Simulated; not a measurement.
The system is CrTe2.

```
Te Cr
1.0
     3.86326    0.00000    0.00000
    -1.93163    3.34568    0.00000
     0.00000    0.00000    6.19955
Te Cr
2 1
Cartesian
  1.9316 1.1152 4.6365
  0.0000 2.2305 1.5631
  0.0000 0.0000 3.0998
```

The cell is a database's computed one.

Base run:

| Property | Result |
| --- | --- |
| Program | unnamed code |
| Functional | PBEsol |
| Potentials or basis | built-in PAW |
| Cutoff | 420 eV |
| Density cutoff | 1680 eV |
| k mesh | 8 × 8 × 5 |
| Occupations | fermi-dirac, width 0.05 eV |
| Spin | collinear spin, ferromagnetic start |
| Starting moments | [0.0, 0.0, 3.0] μB |
| Hubbard terms | Cr d U = 3 eV |

Its results: band gap on the k mesh none (metal or under the smearing width); pressure -0.6 GPa; net moment 2.71 μB per cell; site moments Te -0.25; Cr +3.25 μB; largest force 0.137 eV/Å.

Question: The run is repeated on the same cell with these changes: hubbard terms from Cr d U = 3 eV to Cr d U = 8 eV. What comes out?

Answer: Band gap on the k mesh none (metal or under the smearing width); pressure 5.3 GPa; net moment 3.06 μB per cell; site moments Te -0.34; Cr +3.85 μB; largest force 0.950 eV/Å.

Caveats: the magnetic or orbital state may not be the lowest; this functional lacks dispersion, which binds the layers, so the pressure and a relaxed spacing across them are unreliable; a cell with one magnetic atom can't hold antiferromagnetic order, which such compounds often take; the PAW data sets come from PBE, with cores solved anew for the run's functional, which leaves a small shift of forces and pressure; the U is typed as a test and isn't derived for this compound.

Not every run made on this cell is shown here.

Of two timed runs behind this (PBEsol+U band structure; inputs of 3 atoms), the shorter took 12 s of wall time and the longer 15 s, on 2 threads of Arm Neoverse V2. Launch command: `dft run input.yaml --threads 2 --pin off --max-ram 5632MiB --backend cpu --events-out ev --progress --plain --runs-dir out`. The hosts were shared with other jobs. The program was a development build.
